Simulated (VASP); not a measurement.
# GaAs (P6_3mc) in VASP: settings compared

One crystal, GaAs, is run at these levels: PBEsol, r2SCAN; tasks: single point.

Program: VASP 6.6.1. These are calculated values, not measurements. Logs are shortened: lines on timing, memory, paths and dates and some standing lists are left out, and cuts for length are marked.

**1. Starting point**

Symmetry: P6_3mc, No. 186, hexagonal system. Conventional cell: a = 3.991 Å, b = 3.991 Å, c = 6.580 Å, α = 90.00°, β = 90.00°, γ = 120.00°. Ga (site symmetry 3m) has 4 As at 2.45 to 2.46 Å as nearest neighbours. Around As (site symmetry 3m) lie 4 Ga at 2.45 to 2.46 Å.

Measurements of this composition are mostly on another form, of space group No. 216.

**2. Single point, PBEsol**

INCAR

```
PREC = Accurate
ENCUT = 700
EDIFF = 1E-7
ISMEAR = 0
SIGMA = 0.02
LREAL = False
LASPH = True
NELM = 100
ALGO = Fast
ISIF = 2
LWAVE = False
LCHARG = True
GGA = PS
LELF = True
LVHAR = True
NBANDS = 26
```

KPOINTS

```
Automatic mesh
0
Gamma
  12 12 6
```

POSCAR

```
GaAs
1.0
    3.9908800000      0.0000000000      0.0000000000
   -1.9954400000      3.4562000000      0.0000000000
    0.0000000000      0.0000000000      6.5797500000
Ga As
2 2
Direct
    0.3333300000      0.6666700000      0.0000100000
    0.6666700000      0.3333300000      0.5000100000
    0.3333300000      0.6666700000      0.3739900000
    0.6666700000      0.3333300000      0.8739900000
```

Potentials or basis: VASP PAW PBE potentials, release 64 (Ga_d, As).

Run with:

```console
$ cat potpaw_PBE.64/Ga_d/POTCAR potpaw_PBE.64/As/POTCAR > POTCAR
$ mpirun -np 1 vasp_std > vasp.out
```

OUTCAR:

```text
PREC = Accurate
   ENCUT = 700
   EDIFF = 1E-7
   ISMEAR = 0
   LREAL = False
   LASPH = True
   NELM = 100
   ISIF = 2
   GGA = PS

 ion  position               nearest neighbor table
   1  0.333  0.667  0.000-   4 2.45   4 2.45   4 2.45   3 2.46
   2  0.667  0.333  0.500-   3 2.45   3 2.45   3 2.45   4 2.46
   3  0.333  0.667  0.374-   2 2.45   2 2.45   2 2.45   1 2.46
   4  0.667  0.333  0.874-   1 2.45   1 2.45   1 2.45   2 2.46

  LATTYP: Found a hexagonal cell.
 ALAT       =     3.9908800000
 C/A-ratio  =     1.6486965281

  Lattice vectors:

 A1 = (   3.9908800000,   0.0000000000,   0.0000000000)
 A2 = (  -1.9954400000,   3.4562000000,   0.0000000000)
 A3 = (   0.0000000000,   0.0000000000,   6.5797500000)

Analysis of symmetry for initial positions (statically):
=====================================================================
 Subroutine PRICEL returns:
 Original cell was already a primitive cell.

 Routine SETGRP: Setting up the symmetry group for a
 hexagonal supercell.

 Subroutine GETGRP returns: Found  4 space group operations
 (whereof  2 operations were pure point group operations)
 out of a pool of 24 trial point group operations.

The static configuration has the point symmetry C_1h.
 The point group associated with its full space group is C_2v.

Analysis of symmetry for dynamics (positions and initial velocities):
=====================================================================
 Subroutine PRICEL returns:
 Original cell was already a primitive cell.

 Routine SETGRP: Setting up the symmetry group for a
 hexagonal supercell.

 Subroutine GETGRP returns: Found  4 space group operations
 (whereof  2 operations were pure point group operations)
 out of a pool of 24 trial point group operations.

The dynamic configuration has the point symmetry C_1h.
 The point group associated with its full space group is C_2v.

 Subroutine INISYM returns: Found  4 space group operations
 (whereof  2 operations are pure point group operations),
 and found     1 'primitive' translations

----------------------------------------------------------------------------------------

                                     Primitive cell

  volume of cell :      90.7563

  direct lattice vectors                    reciprocal lattice vectors
     3.990880000  0.000000000  0.000000000     0.250571303  0.144667554  0.000000000
    -1.995440000  3.456200000  0.000000000     0.000000000  0.289335108  0.000000000
     0.000000000  0.000000000  6.579750000     0.000000000  0.000000000  0.151981458

  length of vectors
     3.990880000  3.990877001  6.579750000     0.289334890  0.289335108  0.151981458

  position of ions in fractional coordinates (direct lattice)
     0.333330000  0.666670000  0.000010000
     0.666670000  0.333330000  0.500010000
     0.333330000  0.666670000  0.373990000
     0.666670000  0.333330000  0.873990000

  ion indices of the primitive-cell ions
   primitive index   ion index
                 1           1
                 2           2
                 3           3
                 4           4

----------------------------------------------------------------------------------------

 KPOINTS: Automatic mesh

Automatic generation of k-mesh.
 Grid dimensions read from file:
 generate k-points for:   12   12    6

 Generating k-lattice:

  Cartesian coordinates                     Fractional coordinates (reciprocal lattice)
     0.020880942  0.012055629  0.000000000     0.083333333  0.000000000  0.000000000
     0.000000000  0.024111259  0.000000000     0.000000000  0.083333333  0.000000000
     0.000000000  0.000000000  0.025330243     0.000000000  0.000000000  0.166666667

  Length of vectors
     0.024111241  0.024111259  0.025330243

  Shift w.r.t. Gamma in fractional coordinates (k-lattice)
     0.000000000  0.000000000  0.000000000

 Subroutine IBZKPT returns following result:
 ===========================================

 Found    172 irreducible k-points:

 Following reciprocal coordinates:
            Coordinates               Weight
  0.000000  0.000000  0.000000      1.000000
  0.083333  0.000000  0.000000      4.000000
 -0.083333  0.083333  0.000000      2.000000
  0.166667  0.000000  0.000000      4.000000
 -0.166667  0.166667  0.000000      2.000000
  0.250000  0.000000  0.000000      4.000000
[... 16 lines left out ...]
 -0.083333  0.416667  0.000000      4.000000
 -0.416667  0.333333  0.000000      4.000000
 [... further k-points ...]
   k-points           NKPTS =    172   k-points in BZ     NKDIM =    172   number of bands    NBANDS=     26
   number of dos      NEDOS =    301   number of ions     NIONS =      4
   total plane-waves  NPLWV =  77760
   dimension x,y,z NGX =    36 NGY =   36 NGZ =   60
   dimension x,y,z NGXF=    72 NGYF=   72 NGZF=  120
   ions per type =               2   2
   NGX,Y,Z   is equivalent  to a cutoff of  15.00, 15.00, 15.16 a.u.
[... 66 lines left out ...]
 Fermi energy:         3.9831309493

 k-point     1 :       0.0000    0.0000    0.0000
  band No.  band energies     occupation
      1     -11.0895      2.00000
      2     -11.0099      2.00000
      3     -11.0068      2.00000
      4     -11.0068      2.00000
      5     -10.9943      2.00000
      6     -10.9943      2.00000
[... 18 lines left out ...]
     25       9.2138      0.00000
     26      10.9375      0.00000

 k-point     2 :       0.0833    0.0000    0.0000
  band No.  band energies     occupation
      1     -11.0917      2.00000
      2     -11.0136      2.00000
      3     -11.0080      2.00000
      4     -11.0051      2.00000
      5     -10.9923      2.00000
      6     -10.9923      2.00000
[... 18 lines left out ...]
     25       9.4972      0.00000
     26      11.3090      0.00000

 k-point     3 :      -0.0833    0.0833    0.0000
  band No.  band energies     occupation
      1     -11.0917      2.00000
      2     -11.0136      2.00000
      3     -11.0080      2.00000
      4     -11.0052      2.00000
      5     -10.9923      2.00000
      6     -10.9923      2.00000
[... 18 lines left out ...]
     25       9.4973      0.00000
     26      11.0823      0.00000

 k-point     4 :       0.1667    0.0000    0.0000
  band No.  band energies     occupation
      1     -11.0977      2.00000
      2     -11.0305      2.00000
      3     -11.0039      2.00000
      4     -11.0009      2.00000
      5     -10.9867      2.00000
      6     -10.9867      2.00000
[... 18 lines left out ...]
     25      10.2154      0.00000
     26      10.2489      0.00000

 k-point     5 :      -0.1667    0.1667    0.0000
  band No.  band energies     occupation
      1     -11.0977      2.00000
      2     -11.0304      2.00000
      3     -11.0039      2.00000
      4     -11.0009      2.00000
      5     -10.9867      2.00000
      6     -10.9867      2.00000
[... 18 lines left out ...]
     25      10.2151      0.00000
     26      10.2512      0.00000

 k-point     6 :       0.2500    0.0000    0.0000
  band No.  band energies     occupation
      1     -11.1056      2.00000
      2     -11.0521      2.00000
      3     -10.9987      2.00000
      4     -10.9959      2.00000
      5     -10.9794      2.00000
      6     -10.9789      2.00000
[... 427 lines left out ...]
 k-point    21 :      -0.3333    0.2500    0.0000
  band No.  band energies     occupation
      1     -11.1096      2.00000
      2     -11.0647      2.00000
      3     -10.9953      2.00000
      4     -10.9937      2.00000
      5     -10.9756      2.00000
      6     -10.9746      2.00000
[... 18 lines left out ...]
     25      10.5996      0.00000
     26      11.3259      0.00000

 k-point    22 :       0.3333    0.0833    0.0000
  band No.  band energies     occupation
      1     -11.1152      2.00000
      2     -11.0820      2.00000
      3     -10.9920      2.00000
      4     -10.9901      2.00000
      5     -10.9701      2.00000
      6     -10.9683      2.00000
[... 18 lines left out ...]
     25      11.5021      0.00000
     26      12.3539      0.00000

 k-point    23 :      -0.0833    0.4167    0.0000
  band No.  band energies     occupation
      1     -11.1152      2.00000
      2     -11.0820      2.00000
      3     -10.9920      2.00000
      4     -10.9901      2.00000
      5     -10.9701      2.00000
      6     -10.9683      2.00000
[... 18 lines left out ...]
     25      11.4259      0.00000
     26      11.5226      0.00000

 k-point    24 :      -0.4167    0.3333    0.0000
  band No.  band energies     occupation
      1     -11.1152      2.00000
      2     -11.0820      2.00000
      3     -10.9920      2.00000
      4     -10.9902      2.00000
      5     -10.9701      2.00000
      6     -10.9683      2.00000
[... 18 lines left out ...]
     25      11.4238      0.00000
     26      11.5967      0.00000

 [... further k-points ...]

------------------------ aborting loop because EDIFF is reached ----------------------------------------

  FORCE on cell =-STRESS in cart. coord.  units (eV):
  Direction    XX          YY          ZZ          XY          YZ          ZX
  --------------------------------------------------------------------------------------
  -------------------------------------------------------------------------------------
  Total        0.0076393      0.0082356      0.0071271      0.0005164      0.0000000      0.0000000
  in kB        0.1348605      0.1453876      0.1258184      0.0091170      0.0000000      0.0000000
  external PRESSURE =       0.1353555 kB  Pullay stress =       0.0000000 kB

 VOLUME and BASIS-vectors are now :
 -----------------------------------------------------------------------------
  energy-cutoff  :      700.00
  volume of cell :       90.76
      direct lattice vectors                 reciprocal lattice vectors
     3.990880000  0.000000000  0.000000000     0.250571303  0.144667554  0.000000000
    -1.995440000  3.456200000  0.000000000     0.000000000  0.289335108  0.000000000
     0.000000000  0.000000000  6.579750000     0.000000000  0.000000000  0.151981458

 POSITION                                       TOTAL-FORCE (eV/Angst)
 -----------------------------------------------------------------------------------
     -0.00002      2.30414      0.00007         0.000328     -0.000189      0.000681
      1.99546      1.15206      3.28994        -0.000328      0.000189      0.000681
     -0.00002      2.30414      2.46076         0.000349     -0.000202     -0.000681
      1.99546      1.15206      5.75064        -0.000349      0.000202     -0.000681
 -----------------------------------------------------------------------------------
    total drift:                               -0.000000     -0.000000      0.000335

  FREE ENERGIE OF THE ION-ELECTRON SYSTEM (eV)
  ---------------------------------------------------
  free  energy   TOTEN  =       -18.1417118262 eV

  energy  without entropy=      -18.1417118262  energy(sigma->0) =      -18.14171183
```

Wall time 7.8 min (1 thread of AMD EPYC 9R45 (Zen 5), shared host); peak memory 0.64 GiB.

Results:

| Item | Value |
| --- | --- |
| Free energy | -18.1417 eV |
| Pressure | 0.0 GPa |
| Band gap on the k mesh | 0.43 eV, direct |

Caveat: the PAW data sets were made with another functional, which shifts forces and pressure a little. As with any semilocal functional, this PBEsol gap is likely too small.

**3. Single point, PBEsol**

Edit INCAR of step 2 so:

```diff
@@ -1,3 +1,3 @@
 PREC = Accurate
-ENCUT = 700
+ENCUT = 520
 EDIFF = 1E-7
```

KPOINTS

```
Automatic mesh
0
Gamma
  15 15 8
```

POSCAR is that of step 2.

Potentials or basis: VASP PAW PBE potentials, release 64 (Ga_d, As).

Run with:

```console
$ cat potpaw_PBE.64/Ga_d/POTCAR potpaw_PBE.64/As/POTCAR > POTCAR
$ mpirun -np 1 vasp_std > vasp.out
```

Run time: 7.3 min. Hardware: 1 thread of AMD EPYC 9R45 (Zen 5), shared host; peak memory 0.67 GiB.

Results (log left out):

```yaml
Free_energy: -18.1421 eV
Pressure: 0.0 GPa
Band_gap_on_the_k_mesh: 0.43 eV, direct
```

Levels at points of the mesh, in eV from the valence-band top:
| k point | band 14 | band 15 | band 16 | band 17 | band 18 | band 19 | band 20 | band 21 | band 22 | band 23 |
| --- | --- | --- | --- | --- | --- | --- | --- | --- | --- | --- |
| (0.00, 0.00, 0.00) | -1.26 | -1.26 | -0.19 | 0.00 | 0.00 | 0.43 | 0.64 | 3.43 | 3.43 | 3.81 |
| (0.00, 0.00, 0.50) | -4.30 | -0.72 | -0.72 | -0.72 | -0.72 | 1.37 | 1.37 | 4.25 | 4.25 | 4.25 |

Caveat: the PAW data sets were made with another functional, which shifts forces and pressure a little; an odd mesh through Γ misses points on the zone boundary, where band edges often lie. Expect the measured gap to be larger: semilocal functionals such as PBEsol lack the derivative discontinuity.

**4. Single point, PBEsol**

Edit INCAR of step 3 so:

```diff
@@ -4,3 +4,3 @@
 ISMEAR = 0
-SIGMA = 0.02
+SIGMA = 0.5
 LREAL = False
```

KPOINTS

```
Automatic mesh
0
Gamma
  12 12 6
```

POSCAR is that of step 3.

Run with:

```console
$ cat potpaw_PBE.64/Ga_d/POTCAR potpaw_PBE.64/As/POTCAR > POTCAR
$ mpirun -np 1 vasp_std > vasp.out
```

It took 4.6 min on 1 thread of AMD EPYC 9R45 (Zen 5), shared host; peak memory 0.43 GiB.

It converged, with:

```
Free energy            : -18.1436 eV
Pressure               : 0.0 GPa
Band gap on the k mesh : 0.43 eV, direct
```

Forces in eV/Å, atoms in the order of the input:
```
Ga   0.000  0.000  0.003
Ga   0.000  0.000  0.003
As   0.000  0.000 -0.003
As   0.000  0.000 -0.003
```

Levels at points of the mesh, in eV from the valence-band top:
```
           k point  band 14  band 15  band 16  band 17  band 18  band 19  band 20  band 21  band 22  band 23
(0.00, 0.00, 0.00)    -1.26    -1.26    -0.19     0.00     0.00     0.43     0.64     3.44     3.44     3.81
(0.50, 0.00, 0.00)    -5.88    -4.17    -2.75    -2.47    -1.23     1.23     2.24     3.70     4.50     5.48
(0.50, 0.50, 0.00)    -5.88    -4.17    -2.75    -2.47    -1.23     1.23     2.24     3.70     4.50     5.48
(0.00, 0.00, 0.50)    -4.30    -0.72    -0.72    -0.72    -0.72     1.37     1.37     4.25     4.25     4.25
(0.50, 0.00, 0.50)    -6.78    -2.24    -2.24    -2.12    -2.12     1.20     1.20     2.83     2.83     6.77
(0.50, 0.50, 0.50)    -6.78    -2.24    -2.24    -2.12    -2.12     1.20     1.20     2.83     2.83     6.77
```

Caveat: the PAW data sets were made with another functional, which shifts forces and pressure a little.

**5. Single point, PBEsol**

Edit INCAR of step 4 so:

```diff
@@ -1,6 +1,6 @@
 PREC = Accurate
-ENCUT = 520
+ENCUT = 900
 EDIFF = 1E-7
 ISMEAR = 0
-SIGMA = 0.5
+SIGMA = 0.02
 LREAL = False
```

KPOINTS is that of step 4.

POSCAR is that of step 4.

Potentials or basis: VASP PAW PBE potentials, release 64 (Ga_h, As).

Run with:

```console
$ cat potpaw_PBE.64/Ga_h/POTCAR potpaw_PBE.64/As/POTCAR > POTCAR
$ mpirun -np 1 vasp_std > vasp.out
```

Run time: 11 min. Hardware: 1 thread of AMD EPYC 9R45 (Zen 5), shared host; peak memory 0.88 GiB.

The run converged. Its results:

* Free energy: -18.1252 eV
* Pressure: 0.0 GPa
* Band gap on the k mesh: 0.42 eV, direct

Levels at points of the mesh, in eV from the valence-band top:
```
           k point  band 16  band 17  band 18  band 19  band 20  band 21
(0.00, 0.00, 0.00)    -0.19     0.00     0.00     0.42     0.63     3.43
(0.50, 0.00, 0.00)    -2.75    -2.47    -1.23     1.22     2.24     3.70
(0.50, 0.50, 0.00)    -2.75    -2.47    -1.23     1.22     2.24     3.70
(0.00, 0.00, 0.50)    -0.72    -0.72    -0.72     1.37     1.37     4.25
(0.50, 0.00, 0.50)    -2.24    -2.12    -2.12     1.20     1.20     2.83
(0.50, 0.50, 0.50)    -2.24    -2.12    -2.12     1.20     1.20     2.83
```

Caveat: the PAW data sets were made with another functional, which shifts forces and pressure a little. A hybrid or GW would open this gap; PBEsol tends to underestimate it.

**6. Single point, r2SCAN**

INCAR

```
PREC = Accurate
ENCUT = 520
EDIFF = 1E-7
ISMEAR = 0
SIGMA = 0.02
LREAL = False
LASPH = True
NELM = 100
ALGO = Normal
ISIF = 2
LWAVE = False
LCHARG = True
METAGGA = R2SCAN
LMIXTAU = True
LELF = True
LVHAR = True
NBANDS = 26
```

KPOINTS is that of step 5.

POSCAR is that of step 5.

Potentials or basis: VASP PAW PBE potentials, release 64 (Ga_d, As).

Run with:

```console
$ cat potpaw_PBE.64/Ga_d/POTCAR potpaw_PBE.64/As/POTCAR > POTCAR
$ mpirun -np 1 vasp_std > vasp.out
```

Run time: 22 min. Hardware: 1 thread of AMD EPYC 9R45 (Zen 5), shared host; peak memory 0.45 GiB.

Results (log left out):

| Property | Result |
| --- | --- |
| Free energy | -54.0662 eV |
| Pressure | 0.3 GPa |
| Largest force | 0.005 eV/Å |
| Band gap on the k mesh | 0.97 eV, direct |

Forces on the atoms (eV/Å):
```
Ga   0.000  0.000  0.005
Ga   0.000  0.000  0.005
As   0.000  0.000 -0.005
As   0.000  0.000 -0.005
```

Stress tensor (GPa, compression positive):
```
0.27 0.00 0.00
0.00 0.27 0.00
0.00 0.00 0.35
```

Levels at points of the mesh, in eV from the valence-band top:
```tsv
k point	band 16	band 17	band 18	band 19	band 20	band 21
(0.00, 0.00, 0.00)	-0.19	0.00	0.00	0.97	1.07	3.78
(0.50, 0.00, 0.00)	-2.83	-2.48	-1.27	1.60	2.68	4.08
(0.50, 0.50, 0.00)	-2.83	-2.48	-1.27	1.60	2.68	4.08
(0.00, 0.00, 0.50)	-0.74	-0.74	-0.74	1.82	1.82	4.63
(0.50, 0.00, 0.50)	-2.28	-2.18	-2.18	1.58	1.58	3.26
(0.50, 0.50, 0.50)	-2.28	-2.18	-2.18	1.58	1.58	3.26
```

Caveat: the PAW data sets were made with another functional, which shifts forces and pressure a little. r2SCAN opens gaps a little over a GGA but as a rule still falls short of measured ones.

**7. Summary**

| level | potentials or basis | k mesh | cutoff (eV) | smearing | gap on the mesh (eV) | pressure (GPa) |
| --- | --- | --- | --- | --- | --- | --- |
| PBEsol | VASP PAW PBE potentials, release 64 (Ga_d, As) | 12 × 12 × 6 | 700 | gaussian 0.02 eV | 0.43 | 0.0 |
| PBEsol | VASP PAW PBE potentials, release 64 (Ga_d, As) | 15 × 15 × 8 | 520 | gaussian 0.02 eV | 0.43 | 0.0 |
| PBEsol | VASP PAW PBE potentials, release 64 (Ga_d, As) | 12 × 12 × 6 | 520 | gaussian 0.5 eV | 0.43 | 0.0 |
| PBEsol | VASP PAW PBE potentials, release 64 (Ga_h, As) | 12 × 12 × 6 | 900 | gaussian 0.02 eV | 0.42 | 0.0 |
| r2SCAN | VASP PAW PBE potentials, release 64 (Ga_d, As) | 12 × 12 × 6 | 520 | gaussian 0.02 eV | 0.97 | 0.3 |

Alike in all rows: task single point; no spin polarisation; cell as given.

Caveats: the PAW data sets were made with another functional, which shifts forces and pressure a little; an odd mesh through Γ misses points on the zone boundary, where band edges often lie (some runs).

Total energies depend on the potentials used, so only differences within one code and one set of settings carry meaning.
